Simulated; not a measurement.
Set up this calculation, as the native input.

```
Task                : band structure
Functional          : LDA
Potentials or basis : all-electron LAPW, scalar-relativistic
Cutoff              : 262 eV (chosen from the basis error)
Basis error allowed : 0.002 eV/atom
k mesh              : 8 × 8 × 5
Occupations         : fermi-dirac, width 0.05 eV
Spin                : no spin polarisation
```

The system is SnPt.

```
CELL_PARAMETERS angstrom
4.10140 0.00000 0.00000
-2.05070 3.55192 0.00000
0.00000 0.00000 5.44050
ATOMIC_POSITIONS crystal
Pt 0.00000 0.00000 0.50000
Pt 0.00000 0.00000 0.00000
Sn 0.66667 0.33333 0.75000
Sn 0.33333 0.66667 0.25000
```

The input as run:

input.yaml

```yaml
crystal:
  lattice:
    - [4.1014, 0.0, 0.0]
    - [-2.0507, 3.5519165911, 0.0]
    - [0.0, 0.0, 5.4405]
  atoms:
    - { symbol: Pt, position: [0.0, 0.0, 0.5] }
    - { symbol: Pt, position: [0.0, 0.0, 0.0] }
    - { symbol: Sn, position: [0.6666666667, 0.3333333333, 0.75] }
    - { symbol: Sn, position: [0.3333333333, 0.6666666667, 0.25] }
kpoints:
  mp_grid: { grid: [8, 8, 5] }
  band_path:
    path:
      - [0.0, 0.0, 0.0]
      - [0.5, 0.0, 0.0]
      - [0.3333333333, 0.3333333333, 0.0]
      - [0.0, 0.0, 0.0]
      - [0.0, 0.0, 0.5]
      - [0.5, 0.0, 0.5]
      - [0.3333333333, 0.3333333333, 0.5]
      - [0.0, 0.0, 0.5]
    npoints: 6
scf:
  occupations: { method: fermi_dirac, width: 0.05 }
hamiltonian:
  xc: lda
  pseudopotentials: { kind: all_electron, lapw: { basis_error: 0.002 } }
output:
  forces: true
  stress: true
  eigenvalues: true
```

Potentials or basis: all-electron LAPW, scalar-relativistic.

Launch:

```console
$ dft run input.yaml --threads 2 --pin off --max-ram 8192MiB --backend cpu --events-out ev --progress --plain --runs-dir out
```

It gave:

The pressure is -1.7 GPa and the band gap along the path is none (metal or under the smearing width).

Caveat: spin-orbit coupling is left out, which moves the levels of the heavy elements.

Run time: 31 s on 2 threads of Arm Neoverse V2, with other jobs on the host, peak memory 0.59 GiB.
